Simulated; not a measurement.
Computed with an electronic-structure code, DFT PBE, scalar-relativistic, plane waves, PAW. All cells share a 420 eV cutoff and Γ-centred k meshes spaced at most about 0.3 Å⁻¹ (about 0.25 or finer for metals, 2π included). No spin polarisation.

These are static total energies at zero pressure.

Two relaxed structures of CaBi2:

A. Space group F-43m (No. 216), cubic, a = 7.703 Å. Ca has 4 Bi at 3.34 Å and 6 Bi at 3.85 Å; around Bi on its first site lie 4 Bi at 3.34 Å and 4 Ca at 3.34 Å; Bi on its second site is surrounded by 4 Bi at 3.34 Å and 6 Ca at 3.85 Å.

B. Space group Cmcm (No. 63), orthorhombic, a = 4.808 Å, b = 17.234 Å, c = 4.569 Å. Ca is surrounded by 10 Bi at 3.37–3.71 Å and 2 Ca at 4.10 Å; Bi on its first site is surrounded by 2 Bi at 3.21 Å, 4 Ca at 3.37 Å, 2 Ca at 3.71 Å, 2 Bi at 3.81 Å and 2 Bi at 4.09 Å; Bi on its second site is surrounded by 4 Bi at 3.33 Å, 4 Ca at 3.45–3.56 Å, 2 Bi at 3.81 Å and 2 Bi at 4.09 Å.

Question: Which is lower in energy, and by how much?

Answer: B is lower, by 260 meV/atom. A has space group F-43m (No. 216), 38.1 Å³/atom and no gap on its mesh; B has space group Cmcm (No. 63), 31.6 Å³/atom and no gap. Counting all near atoms (those within 1.25 times the shortest distance at each site; a plus sign parts nearer from farther groups; a slash parts the counts of unlike sites), A has Ca 4+6, Bi 8/4+6 and B has Ca 10+2, Bi 6+4/12. The denser one is the lower, and pressure would at first widen the difference. Origin: A, invented; B, reached from a Materials Project cell.

These runs have no spin–orbit coupling, which can matter for Bi. Cells relaxed within their symmetry can be saddle points.
